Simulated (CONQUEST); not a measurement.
Crystal: Sr.

```
Sr
1.0
     4.30253    0.00000    0.00000
     0.00000    4.30253    0.00000
     0.00000    0.00000    6.08470
Sr
2
Direct
  0.00000 0.00000 0.00000
  0.50000 0.50000 0.50000
```

| Quantity | Value |
| --- | --- |
| Program | CONQUEST 1.3 |
| Task | single point |
| Functional | PBE |
| Potentials or basis | PseudoDojo NC PBE, SZP, grid cutoff 120 Ha |
| k mesh | 6 × 6 × 5 |
| Occupations | fermi-dirac, width 0.05 eV |
| Spin | no spin polarisation |

On this cell: pressure -0.1 GPa; largest force zero by symmetry; band gap on the k mesh none (metal or under the smearing width).

The same run follows on a disturbed copy (atoms of the box moved at random, drawn with an rms of 0.05 Å):

```
CELL_PARAMETERS angstrom
4.30253 0.00000 0.00000
0.00000 4.30253 0.00000
0.00000 0.00000 6.08470
ATOMIC_POSITIONS crystal
Sr 0.99239 0.00325 0.99963
Sr 0.49758 0.50677 0.49690
```

Question: What does the disturbed cell give?

Answer: The energy (extrapolated to zero smearing) moves by +0.4 meV/atom; pressure -0.1 GPa; largest force 0.046 eV/Å; band gap on the k mesh none (metal or under the smearing width).

Forces in eV/Å, atoms in the order of the input:
```
Sr   0.024  0.018 -0.027
Sr  -0.024 -0.020  0.034
```

Caveats: the atomic basis is small; the basis of atomic orbitals isn't converged, which shifts pressures, moduli and gaps; the run breaks the cell's symmetry a little (some runs).

Run times: of two timed runs behind this (PBE single point), the shorter took 18 s of wall time and the longer 20 s, on one thread of AMD EPYC 9R45 (Zen 5). Launch command: `OMP_NUM_THREADS=1 Conquest`. The hosts were shared, so the times are rough.
